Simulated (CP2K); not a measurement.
# PBE/SZV on ZrSeS: a test of settings

Aim: start from a run with usual settings and see what each changed setting does to the results.

Method: PBE/SZV, atoms fixed, no spin polarisation, in CP2K 2026.2.

### Step 1. The system as given

Symmetry: P3m1, No. 156, trigonal system. Conventional cell: a = 3.731 Å, b = 3.731 Å, c = 6.027 Å, α = 90.00°, β = 90.00°, γ = 120.00°. Zr (site symmetry 3m) has 3 S at 2.56 Å and 3 Se at 2.69 Å as nearest neighbours. Around Se (site symmetry 3m) lie 3 Zr at 2.69 Å. Around S (site symmetry 3m) lie 3 Zr at 2.56 Å.

Coordinates:

```
CELL_PARAMETERS angstrom
3.73077 0.00000 0.00000
-1.86539 3.23094 0.00000
0.00000 0.00000 6.02704
ATOMIC_POSITIONS crystal
Zr 0.66667 0.33333 0.01278
Se 0.33333 0.66667 0.74409
S 0.00000 0.00000 0.24313
```

The structure type (database structure) is imposed and need not be the compound's stable one.

### Step 2. The reference run

A small atomic basis brings errors of its own in gap and pressure, and the grid adds noise to the pressure.

Contents of run.inp:

```
&GLOBAL
 PROJECT run
 RUN_TYPE ENERGY_FORCE
 PRINT_LEVEL LOW
&END GLOBAL
&FORCE_EVAL
 METHOD QS
 STRESS_TENSOR ANALYTICAL
 &DFT
  BASIS_SET_FILE_NAME BASIS_MOLOPT
  POTENTIAL_FILE_NAME GTH_POTENTIALS
  &QS
   EXTRAPOLATION USE_GUESS
  &END QS
  &MGRID
   CUTOFF 350
   REL_CUTOFF 50
  &END MGRID
  &XC
   &XC_FUNCTIONAL PBE
   &END XC_FUNCTIONAL
  &END XC
  &KPOINTS
   SCHEME MONKHORST-PACK 5 5 3
   SYMMETRY F
   FULL_GRID F
  &END KPOINTS
  &SCF
   ADDED_MOS 9
   EPS_SCF 1e-6
   MAX_SCF 80
   &DIAGONALIZATION
   &END DIAGONALIZATION
   &MIXING
    METHOD BROYDEN_MIXING
    ALPHA 0.3
   &END MIXING
   &SMEAR
    METHOD FERMI_DIRAC
    ELECTRONIC_TEMPERATURE [K] 232
   &END SMEAR
   &PRINT
    &ITERATION_INFO
    &END ITERATION_INFO
   &END PRINT
  &END SCF
  &PRINT
   &BAND_STRUCTURE
    FILE_NAME bands.bs
    ADDED_MOS 6
    &KPOINT_SET
     UNITS B_VECTOR
     SPECIAL_POINT 0.00000000 0.00000000 0.00000000
     NPOINTS 0
    &END KPOINT_SET
    &KPOINT_SET
     UNITS B_VECTOR
     SPECIAL_POINT 0.50000000 0.00000000 0.00000000
     NPOINTS 0
    &END KPOINT_SET
    &KPOINT_SET
     UNITS B_VECTOR
     SPECIAL_POINT 0.33333333 0.33333333 0.00000000
     NPOINTS 0
    &END KPOINT_SET
    &KPOINT_SET
     UNITS B_VECTOR
     SPECIAL_POINT 0.00000000 0.00000000 0.50000000
     NPOINTS 0
    &END KPOINT_SET
    &KPOINT_SET
     UNITS B_VECTOR
     SPECIAL_POINT 0.50000000 0.00000000 0.50000000
     NPOINTS 0
    &END KPOINT_SET
    &KPOINT_SET
     UNITS B_VECTOR
     SPECIAL_POINT 0.33333333 0.33333333 0.50000000
     NPOINTS 0
    &END KPOINT_SET
    &KPOINT_SET
     UNITS B_VECTOR
     SPECIAL_POINT 0.00000000 0.50000000 0.50000000
     NPOINTS 0
    &END KPOINT_SET
   &END BAND_STRUCTURE
  &END PRINT
 &END DFT
 &SUBSYS
  &CELL
   A 3.73077057 0.00000000 0.00000000
   B -1.86538528 3.23094209 0.00000000
   C 0.00000000 -0.00000000 6.02703982
  &END CELL
  &COORD
   SCALED
   Zr 0.66666667 0.33333333 0.01277823
   Se 0.33333333 0.66666667 0.74409436
   S 0.00000000 0.00000000 0.24312743
  &END COORD
  &KIND Zr
   BASIS_SET SZV-MOLOPT-SR-GTH
   POTENTIAL GTH-PBE
  &END KIND
  &KIND Se
   BASIS_SET SZV-MOLOPT-SR-GTH
   POTENTIAL GTH-PBE
  &END KIND
  &KIND S
   BASIS_SET SZV-MOLOPT-SR-GTH
   POTENTIAL GTH-PBE
  &END KIND
 &END SUBSYS
 &PRINT
  &STRESS_TENSOR
  &END STRESS_TENSOR
  &FORCES
  &END FORCES
 &END PRINT
&END FORCE_EVAL
```

Started as:

```bash
$ cp2k.psmp -i run.inp
```

The log of the run (excerpt; [...] marks lines left out):

```text
CP2K| version string:                                       CP2K version 2026.2
[...]
                             - Atoms:                                          3
[...]
                             - Spherical basis functions:                     18
[...]
 Number of electrons:                                                         24
[...]
     1 NoMix/Diag. 0.30E+00    0.2     1.36161350       -66.7380750787 -6.67E+01
[...]
    13 Broy./Diag. 0.30E+00    0.3     0.00000080       -66.6878167752  1.61E-05
  *** SCF run converged in    13 steps ***
[...]
  Overlap energy of the core charge distribution:               0.00000000000958
  Self energy of the core charge distribution:               -130.52116970363704
  Core Hamiltonian energy:                                     30.70772230909405
  Hartree energy:                                              43.69983128966997
  Exchange-correlation energy:                                -10.57420066988664
  Electronic entropic energy:                                  -0.00000000048651
  Fermi energy:                                                 0.26480697375997
  Total energy:                                               -66.68781677523658
  Total energy (extrapolated to T->0):                        -66.68781677499332
[...]
 ENERGY| Total FORCE_EVAL ( QS ) energy [hartree]            -66.687808640213987
 FORCES| Atomic forces [hartree/bohr]
 FORCES|   Atom     x               y               z               |f|
 FORCES|      1  3.43387725E-08 -9.90283808E-08  3.60788101E-02   3.60788101E-02
 FORCES|      2  5.42481241E-09  4.86141876E-08 -2.35358411E-03   2.35358411E-03
 FORCES|      3 -1.26078236E-09  2.81857471E-08 -3.37144637E-02   3.37144637E-02
 FORCES| Sum     3.85028025E-08 -2.22284461E-08  1.07622506E-05
 FORCES| Total atomic force                                       1.07623424E-05
 STRESS| Analytical stress tensor [bar]
 STRESS|                        x                   y                   z
 STRESS|      x       -1.44276620623E+04   6.96728413305E-02  -2.82314312437E-03
 STRESS|      y        6.96728413305E-02  -1.44276014254E+04  -4.59820958908E-02
 STRESS|      z       -2.82314312437E-03  -4.59820958908E-02  -3.52126811869E+04
 STRESS| 1/3 Trace                                            -2.13559815582E+04
 STRESS| Determinant                                          -7.32975050430E+12
[...]
```

Run time: 4.6 s. Hardware: 2 threads of Arm Neoverse V2, shared host; peak memory 0.23 GiB.

Gap 0.57 eV; pressure -2.1 GPa.

### Step 3. Change: CUTOFF = 200

run.inp: that of step 2 with these lines changed.

```diff
@@ -15,3 +15,3 @@
   &MGRID
-   CUTOFF 350
+   CUTOFF 200
    REL_CUTOFF 50
```

Started as:

```bash
$ cp2k.psmp -i run.inp
```

The log of the run (excerpt; [...] marks lines left out):

```text
CP2K| version string:                                       CP2K version 2026.2
[...]
                             - Atoms:                                          3
[...]
                             - Spherical basis functions:                     18
[...]
 Number of electrons:                                                         24
[...]
     1 NoMix/Diag. 0.30E+00    0.2     1.36161335       -66.7380689555 -6.67E+01
[...]
    13 Broy./Diag. 0.30E+00    0.3     0.00000081       -66.6878100258  1.62E-05
  *** SCF run converged in    13 steps ***
[...]
  Overlap energy of the core charge distribution:               0.00000000000958
  Self energy of the core charge distribution:               -130.52116970363704
  Core Hamiltonian energy:                                     30.70772420772672
  Hartree energy:                                              43.69983004284337
  Exchange-correlation energy:                                -10.57419457220938
  Electronic entropic energy:                                  -0.00000000048641
  Fermi energy:                                                 0.26480805819637
  Total energy:                                               -66.68781002575312
  Total energy (extrapolated to T->0):                        -66.68781002550992
[...]
 ENERGY| Total FORCE_EVAL ( QS ) energy [hartree]            -66.687801928490046
 FORCES| Atomic forces [hartree/bohr]
 FORCES|   Atom     x               y               z               |f|
 FORCES|      1  2.60142516E-06 -1.58113104E-06  3.61940659E-02   3.61940661E-02
 FORCES|      2 -7.07311417E-08  9.25821419E-08 -2.36151036E-03   2.36151036E-03
 FORCES|      3  2.98699509E-08  1.02161279E-08 -3.37033861E-02   3.37033861E-02
 FORCES| Sum     2.56056397E-06 -1.47833277E-06  1.29169463E-04
 FORCES| Total atomic force                                       1.29203298E-04
 STRESS| Analytical stress tensor [bar]
 STRESS|                        x                   y                   z
 STRESS|      x       -1.44671012179E+04   1.15824109404E+01   2.34382201180E-01
 STRESS|      y        1.15824109404E+01  -1.44537468146E+04  -1.82931840216E-01
 STRESS|      z        2.34382201180E-01  -1.82931840216E-01  -3.52122242410E+04
 STRESS| 1/3 Trace                                            -2.13776907578E+04
 STRESS| Determinant                                          -7.36300580910E+12
[...]
```

Run time: 4.1 s. Hardware: 2 threads of Arm Neoverse V2, shared host; peak memory 0.18 GiB.

Against the reference run the gap moves by 0.00 eV and the energy by +0.1 meV/atom.

### Step 4. Change: EPS_SCF = 1e-9

run.inp: that of step 3 with these lines changed.

```diff
@@ -15,3 +15,3 @@
   &MGRID
-   CUTOFF 200
+   CUTOFF 350
    REL_CUTOFF 50
@@ -29,3 +29,3 @@
    ADDED_MOS 9
-   EPS_SCF 1e-6
+   EPS_SCF 1e-9
    MAX_SCF 80
```

Started as:

```bash
$ cp2k.psmp -i run.inp
```

The log of the run (excerpt; [...] marks lines left out):

```text
CP2K| version string:                                       CP2K version 2026.2
[...]
                             - Atoms:                                          3
[...]
                             - Spherical basis functions:                     18
[...]
 Number of electrons:                                                         24
[...]
     1 NoMix/Diag. 0.30E+00    0.2     1.36161350       -66.7380750787 -6.67E+01
[...]
    21 Broy./Diag. 0.30E+00    0.3     9.3636E-10       -66.6878086362 -8.68E-09
  *** SCF run converged in    21 steps ***
[...]
  Overlap energy of the core charge distribution:               0.00000000000958
  Self energy of the core charge distribution:               -130.52116970363704
  Core Hamiltonian energy:                                     30.70772371643039
  Hartree energy:                                              43.69983731171462
  Exchange-correlation energy:                                -10.57419996026218
  Electronic entropic energy:                                  -0.00000000048650
  Fermi energy:                                                 0.26480677242777
  Total energy:                                               -66.68780863623114
  Total energy (extrapolated to T->0):                        -66.68780863598789
[...]
 ENERGY| Total FORCE_EVAL ( QS ) energy [hartree]            -66.687808640214215
 FORCES| Atomic forces [hartree/bohr]
 FORCES|   Atom     x               y               z               |f|
 FORCES|      1  3.43387820E-08 -9.90283822E-08  3.60788692E-02   3.60788692E-02
 FORCES|      2  5.42481185E-09  4.86141526E-08 -2.35365470E-03   2.35365470E-03
 FORCES|      3 -1.26079297E-09  2.81857815E-08 -3.37144523E-02   3.37144523E-02
 FORCES| Sum     3.85028009E-08 -2.22284481E-08  1.07622395E-05
 FORCES| Total atomic force                                       1.07623313E-05
 STRESS| Analytical stress tensor [bar]
 STRESS|                        x                   y                   z
 STRESS|      x       -1.44276227642E+04   6.96728861591E-02  -2.82315578222E-03
 STRESS|      y        6.96728861591E-02  -1.44275621276E+04  -4.59819146886E-02
 STRESS|      z       -2.82315578222E-03  -4.59819146886E-02  -3.52125720708E+04
 STRESS| 1/3 Trace                                            -2.13559189875E+04
 STRESS| Determinant                                          -7.32968786173E+12
[...]
```

Run time: 6.9 s. Hardware: 2 threads of Arm Neoverse V2, shared host; peak memory 0.23 GiB.

Against the reference run the gap moves by 0.00 eV and the energy by 0.0 meV/atom.

### Step 5. Change: KPOINTS = 2x2x2

run.inp: that of step 4 with these lines changed.

```diff
@@ -23,3 +23,3 @@
   &KPOINTS
-   SCHEME MONKHORST-PACK 5 5 3
+   SCHEME MONKHORST-PACK 2 2 2
    SYMMETRY F
@@ -29,3 +29,3 @@
    ADDED_MOS 9
-   EPS_SCF 1e-9
+   EPS_SCF 1e-6
    MAX_SCF 80
```

Started as:

```bash
$ cp2k.psmp -i run.inp
```

The log of the run (excerpt; [...] marks lines left out):

```text
CP2K| version string:                                       CP2K version 2026.2
[...]
                             - Atoms:                                          3
[...]
                             - Spherical basis functions:                     18
[...]
 Number of electrons:                                                         24
[...]
     1 NoMix/Diag. 0.30E+00    0.1     2.05509018       -66.7380750787 -6.67E+01
[...]
    13 Broy./Diag. 0.30E+00    0.2     0.00000081       -66.7021319157  1.28E-05
  *** SCF run converged in    13 steps ***
[...]
  Overlap energy of the core charge distribution:               0.00000000000958
  Self energy of the core charge distribution:               -130.52116970363704
  Core Hamiltonian energy:                                     30.67288344297628
  Hartree energy:                                              43.71568779307953
  Exchange-correlation energy:                                -10.56953344808324
  Electronic entropic energy:                                  -0.00000000000000
  Fermi energy:                                                 0.26122602708572
  Total energy:                                               -66.70213191565489
  Total energy (extrapolated to T->0):                        -66.70213191565489
[...]
 ENERGY| Total FORCE_EVAL ( QS ) energy [hartree]            -66.702123480497875
 FORCES| Atomic forces [hartree/bohr]
 FORCES|   Atom     x               y               z               |f|
 FORCES|      1 -4.39458020E-03  2.53701038E-03  3.39436834E-02   3.43208741E-02
 FORCES|      2  6.07134717E-03 -3.50521275E-03 -2.11255251E-03   7.32192946E-03
 FORCES|      3 -1.67784275E-03  9.68823474E-04 -3.18211356E-02   3.18800634E-02
 FORCES| Sum    -1.07577971E-06  6.21101212E-07  9.99529183E-06
 FORCES| Total atomic force                                       1.00721858E-05
 STRESS| Analytical stress tensor [bar]
 STRESS|                        x                   y                   z
 STRESS|      x       -4.09944253000E+04   2.77570301577E+04  -1.44552704781E+04
 STRESS|      y        2.77570301577E+04  -8.94418863886E+03   8.34576480261E+03
 STRESS|      z       -1.44552704781E+04   8.34576480261E+03  -3.01718476507E+04
 STRESS| 1/3 Trace                                            -2.67034871965E+04
 STRESS| Determinant                                           1.02101504680E+13
[...]
```

Wall time 4 s (2 threads of Arm Neoverse V2, shared host); peak memory 0.23 GiB.

Against the reference run the gap moves by +0.08 eV and the energy by -129.8 meV/atom.

### Step 6. Change: KPOINTS = 7x7x7

run.inp: that of step 5 with these lines changed.

```diff
@@ -23,3 +23,3 @@
   &KPOINTS
-   SCHEME MONKHORST-PACK 2 2 2
+   SCHEME MONKHORST-PACK 7 7 7
    SYMMETRY F
```

Started as:

```bash
$ cp2k.psmp -i run.inp
```

The log of the run (excerpt; [...] marks lines left out):

```text
CP2K| version string:                                       CP2K version 2026.2
[...]
                             - Atoms:                                          3
[...]
                             - Spherical basis functions:                     18
[...]
 Number of electrons:                                                         24
[...]
     1 NoMix/Diag. 0.30E+00    0.4     1.36155783       -66.7380750787 -6.67E+01
[...]
    13 Broy./Diag. 0.30E+00    0.5     0.00000089       -66.6891132216  1.75E-05
  *** SCF run converged in    13 steps ***
[...]
  Overlap energy of the core charge distribution:               0.00000000000958
  Self energy of the core charge distribution:               -130.52116970363704
  Core Hamiltonian energy:                                     30.70536408217414
  Hartree energy:                                              43.70019458964219
  Exchange-correlation energy:                                -10.57350218959871
  Electronic entropic energy:                                  -0.00000000016678
  Fermi energy:                                                 0.26412728680752
  Total energy:                                               -66.68911322157662
  Total energy (extrapolated to T->0):                        -66.68911322149323
[...]
 ENERGY| Total FORCE_EVAL ( QS ) energy [hartree]            -66.689105934062013
 FORCES| Atomic forces [hartree/bohr]
 FORCES|   Atom     x               y               z               |f|
 FORCES|      1  3.30763569E-08 -1.05359276E-07  3.59588082E-02   3.59588082E-02
 FORCES|      2  6.21309833E-09  5.19157760E-08 -3.07586834E-03   3.07586834E-03
 FORCES|      3 -5.20490175E-10  3.10619335E-08 -3.28722145E-02   3.28722145E-02
 FORCES| Sum     3.87689651E-08 -2.23815669E-08  1.07253543E-05
 FORCES| Total atomic force                                       1.07254477E-05
 STRESS| Analytical stress tensor [bar]
 STRESS|                        x                   y                   z
 STRESS|      x       -1.73955684937E+04   6.91639496904E-02  -3.11288480628E-03
 STRESS|      y        6.91639496904E-02  -1.73954369131E+04  -4.48149268094E-02
 STRESS|      z       -3.11288480628E-03  -4.48149268094E-02  -3.20428908630E+04
 STRESS| 1/3 Trace                                            -2.22779654233E+04
 STRESS| Determinant                                          -9.69629138327E+12
[...]
```

It took 6.9 s on 2 threads of Arm Neoverse V2, shared host; peak memory 0.23 GiB.

Against the reference run the gap moves by +0.02 eV and the energy by -11.8 meV/atom.

### Step 7. Change: CUTOFF = 280

run.inp: that of step 6 with these lines changed.

```diff
@@ -15,3 +15,3 @@
   &MGRID
-   CUTOFF 350
+   CUTOFF 280
    REL_CUTOFF 50
@@ -23,3 +23,3 @@
   &KPOINTS
-   SCHEME MONKHORST-PACK 7 7 7
+   SCHEME MONKHORST-PACK 5 5 3
    SYMMETRY F
```

Started as:

```bash
$ cp2k.psmp -i run.inp
```

The log of the run (excerpt; [...] marks lines left out):

```text
CP2K| version string:                                       CP2K version 2026.2
[...]
                             - Atoms:                                          3
[...]
                             - Spherical basis functions:                     18
[...]
 Number of electrons:                                                         24
[...]
     1 NoMix/Diag. 0.30E+00    0.2     1.36160940       -66.7380750687 -6.67E+01
[...]
    13 Broy./Diag. 0.30E+00    0.3     0.00000080       -66.6878157566  1.60E-05
  *** SCF run converged in    13 steps ***
[...]
  Overlap energy of the core charge distribution:               0.00000000000958
  Self energy of the core charge distribution:               -130.52116970363704
  Core Hamiltonian energy:                                     30.70772240628246
  Hartree energy:                                              43.69983115179331
  Exchange-correlation energy:                                -10.57419961059895
  Electronic entropic energy:                                  -0.00000000048655
  Fermi energy:                                                 0.26480737121374
  Total energy:                                               -66.68781575663718
  Total energy (extrapolated to T->0):                        -66.68781575639390
[...]
 ENERGY| Total FORCE_EVAL ( QS ) energy [hartree]            -66.687807596605808
 FORCES| Atomic forces [hartree/bohr]
 FORCES|   Atom     x               y               z               |f|
 FORCES|      1 -9.89888173E-09 -7.34889464E-08  3.60694556E-02   3.60694556E-02
 FORCES|      2  4.89148776E-09  4.89217702E-08 -2.34943897E-03   2.34943897E-03
 FORCES|      3 -4.45270954E-09  3.00288933E-08 -3.37145745E-02   3.37145745E-02
 FORCES| Sum    -9.46010351E-09  5.46171709E-09  5.44213496E-06
 FORCES| Total atomic force                                       5.44214593E-06
 STRESS| Analytical stress tensor [bar]
 STRESS|                        x                   y                   z
 STRESS|      x       -1.44318649931E+04   3.59731172329E-01  -1.39682346736E-02
 STRESS|      y        3.59731172329E-01  -1.44314694265E+04  -3.95473874921E-02
 STRESS|      z       -1.39682346736E-02  -3.95473874921E-02  -3.52289421846E+04
 STRESS| 1/3 Trace                                            -2.13640922014E+04
 STRESS| Determinant                                          -7.33723811979E+12
[...]
```

It took 4.4 s on 2 threads of Arm Neoverse V2, shared host; peak memory 0.2 GiB.

Against the reference run the gap moves by 0.00 eV and the energy by 0.0 meV/atom.

### Step 8. Change: MAX_SCF = 2

run.inp: that of step 7 with these lines changed.

```diff
@@ -15,3 +15,3 @@
   &MGRID
-   CUTOFF 280
+   CUTOFF 350
    REL_CUTOFF 50
@@ -30,3 +30,3 @@
    EPS_SCF 1e-6
-   MAX_SCF 80
+   MAX_SCF 2
    &DIAGONALIZATION
```

Started as:

```bash
$ cp2k.psmp -i run.inp
```

The log of the run:

```text
[... start of the log left out ...]
 * /| |                                                                        *
 *******************************************************************************

 ===== Routine Calling Stack =====

            4 scf_env_do_scf
            3 qs_energies
            2 qs_forces
            1 CP2K

Program received signal SIGABRT: Process abort signal.

Backtrace for this error:
#0  0x58475018f957 in ???
#1  0x584770a44cac in __pthread_kill_implementation
#2  0x5847709ebfb7 in raise
#3  0x5847709d5d37 in abort
#4  0x584750862d83 in ???
#5  0x584750864297 in ???
#6  0x5847517399ab in ???
#7  0x584751743c7b in ???
#8  0x5847515b555b in ???
#9  0x584750444d13 in ???
#10  0x58475023a0cf in ???
#11  0x584750b1745f in ???
#12  0x584750b19d0b in ???
#13  0x584750230db3 in ???
#14  0x58475022ef13 in ???
#15  0x5847709d6573 in __libc_start_call_main
#16  0x5847709d6657 in __libc_start_main_impl
#17  0x58475022f06f in ???
#18  0xffffffffffffffff in ???
```

Run time: 1 s. Hardware: 2 threads of Arm Neoverse V2, shared host; peak memory 0.22 GiB.

The run did not converge: «SCF run NOT converged».

### Step 9. What moved

| change | ends | gap (eV) | energy (meV/atom) | pressure (GPa) | time |
| --- | --- | --- | --- | --- | --- |
| none | converged | 0.57 | 0 | -2.1 | 4.6 s |
| CUTOFF = 200 | converged | 0.00 | +0.1 | 0.0 | 4.1 s |
| EPS_SCF = 1e-9 | converged | 0.00 | 0.0 | 0.0 | 6.9 s |
| KPOINTS = 2x2x2 | converged | +0.08 | -129.8 | -0.5 | 4 s |
| KPOINTS = 7x7x7 | converged | +0.02 | -11.8 | -0.1 | 6.9 s |
| CUTOFF = 280 | converged | 0.00 | 0.0 | 0.0 | 4.4 s |
| MAX_SCF = 2 | not converged | – | – | – | 1 s |

The first row holds values, the others changes from it. Keys are the program's: temperature in eV (tblite) or K (CP2K), cutoffs in Ry, CUTOFP in Å. Among the numerical settings, KPOINTS = 2x2x2 moves the energy most (-129.8 meV/atom). 1 of the 6 changes gave no result. The changed runs test settings; they are no properties of the crystal.
